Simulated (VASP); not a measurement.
Write the native input for VASP 6.6.1 that does the following.

| Quantity | Value |
| --- | --- |
| Task | G0W0 quasiparticle levels |
| Functional | PBE |
| Potentials or basis | VASP PAW PBE potentials, release 64 (Tl_d_GW, Br_GW) |
| Cutoff | 500 eV |
| k mesh | 3 × 3 × 3 |
| Occupations | gaussian, width 0.01 eV |
| Spin | no spin polarisation |
| Cutoff of the response function | 150 |
| Frequency points | 48 |
| Empty bands | 262 |
| GW scheme | G0W0 |
| GW iterations | 1 |
| Valence bands in the BSE | 4 |
| Conduction bands in the BSE | 4 |
| Further INCAR settings | ALGO = BSE; EDIFF = 1e-08; NBANDS = 273 |

TlBr:

```
CELL_PARAMETERS angstrom
3.98000 0.00000 0.00000
0.00000 3.98000 0.00000
0.00000 0.00000 3.98000
ATOMIC_POSITIONS crystal
Tl 0.00000 0.00000 0.00000
Br 0.50000 0.50000 0.50000
```

These files were run (other wordings do the same):

POSCAR

```
TlBr
1.0
    3.9800000000      0.0000000000      0.0000000000
    0.0000000000      3.9800000000      0.0000000000
    0.0000000000      0.0000000000      3.9800000000
Tl Br
1 1
Direct
    0.0000000000      0.0000000000      0.0000000000
    0.5000000000      0.5000000000      0.5000000000
```

INCAR.step1

```
SYSTEM = TlBr
  ALGO = Normal
  EDIFF = 1E-8
  ENCUT = 500
  GGA = PE
  ISMEAR = 0
  LASPH = .TRUE.
  LCHARG = .FALSE.
  LREAL = .FALSE.
  LWAVE = .TRUE.
  NELM = 100
  PREC = Accurate
  SIGMA = 0.01
```

INCAR.step2

```
SYSTEM = TlBr
  ALGO = Exact
  EDIFF = 1E-8
  ENCUT = 500
  GGA = PE
  ISMEAR = 0
  ISTART = 1
  LASPH = .TRUE.
  LCHARG = .FALSE.
  LOPTICS = .TRUE.
  LREAL = .FALSE.
  LWAVE = .TRUE.
  NBANDS = 273
  NELM = 1
  PREC = Accurate
  SIGMA = 0.01
```

INCAR.step3

```
SYSTEM = TlBr
  ALGO = EVGW0
  EDIFF = 1E-8
  ENCUT = 500
  ENCUTGW = 150
  GGA = PE
  ISMEAR = 0
  ISTART = 1
  LASPH = .TRUE.
  LCHARG = .FALSE.
  LREAL = .FALSE.
  LWAVE = .TRUE.
  NBANDS = 273
  NBANDSGW = 19
  NELMGW = 1
  NOMEGA = 48
  PREC = Accurate
  PRECFOCK = Fast
  SIGMA = 0.01
```

INCAR.step4

```
SYSTEM = TlBr
  ALGO = BSE
  ANTIRES = 0
  EDIFF = 1E-8
  ENCUT = 500
  ENCUTGW = 150
  GGA = PE
  ISMEAR = 0
  ISTART = 1
  LASPH = .TRUE.
  LCHARG = .FALSE.
  LREAL = .FALSE.
  LWAVE = .FALSE.
  NBANDS = 273
  NBANDSO = 4
  NBANDSV = 4
  NBSEEIG = 10
  OMEGAMAX = 20
  PREC = Accurate
  PRECFOCK = Fast
  SIGMA = 0.01
```

KPOINTS

```
k-points
0
G
  3 3 3
  0 0 0
```

Potentials or basis: VASP PAW PBE potentials, release 64 (Tl_d_GW, Br_GW).

Command:

```bash
$ cat potpaw_PBE.64/Tl_d_GW/POTCAR potpaw_PBE.64/Br_GW/POTCAR > POTCAR
$ cp INCAR.step1 INCAR
$ mpirun -np 1 vasp_std > vasp.out
$ cp INCAR.step2 INCAR
$ mpirun -np 1 vasp_std > vasp.out
$ cp INCAR.step3 INCAR
$ mpirun -np 1 vasp_std > vasp.out
$ cp INCAR.step4 INCAR
$ mpirun -np 1 vasp_std > vasp.out
```

Results of the run:

```
Band gap on the k mesh, mean-field level : 3.64 eV, direct
Quasiparticle gap                        : 5.43 eV
Least direct quasiparticle gap           : 5.43 eV
```

Caveat: the k mesh is coarse (spacing up to 0.53 Å⁻¹), so the values aren't converged; bands, screening cutoff and mesh are small and nothing is extrapolated, so the quasiparticle values aren't converged; spin-orbit coupling is left out, which as a rule narrows the gap of such compounds by several tenths of an eV; an odd mesh through Γ misses points on the zone boundary, where band edges often lie.

Run time: 3 min on 1 thread of Intel(R) Xeon(R) Platinum 8559C (Emerald Rapids), with other jobs on the host, peak memory 0.52 GiB.
